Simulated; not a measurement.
# MnRh: the effect of functional

MnRh:

```xyz
2
Lattice="3.0236 0.0000 0.0000 0.0000 3.0236 0.0000 0.0000 0.0000 3.0236" Properties=species:S:1:pos:R:3 pbc="T T T"
Rh    1.5118    1.5118    1.5118
Mn    0.0000    0.0000    0.0000
```

The cell isn't the ideal one: volume scaled by 0.98.

Alike in all runs:

| Quantity | Value |
| --- | --- |
| Program | unnamed code |
| Task | single point |
| Potentials or basis | built-in PAW |
| k mesh | 9 × 9 × 9 |
| Occupations | fermi-dirac, width 0.05 eV |
| Spin | collinear spin, ferromagnetic start |
| Starting moments | [0.6, 4.0] μB |

```csv
functional,cutoff,pressure (GPa),moment (μB)
LDA,420 eV (not typed: the program's choice for these potentials),-13.4,4.05
PBEsol,420 eV (not typed: the program's choice for these potentials),-6.9,4.06
r2SCAN,500 eV (not typed: the program's choice for these potentials),?,?
```

Q: What does the run with functional r2SCAN give?

A: Pressure -0.3 GPa; moment 4.11 μB.

Caveats: the PAW data sets come from PBE, with cores solved anew for the run's functional, which leaves a small shift of forces and pressure; the magnetic or orbital state may not be the lowest (some runs).

Runs at the PBE level aren't shown here.

Wall times with 2 atoms in the input: PBEsol single point, 4.1 s; LDA single point, 4.8 s; r2SCAN single point, 11 s. They ran on one thread of Intel Xeon at 2.3 GHz. The times give a sense of scale, and aren't a controlled comparison. The hosts were shared, so the times are rough. The program was a development build.
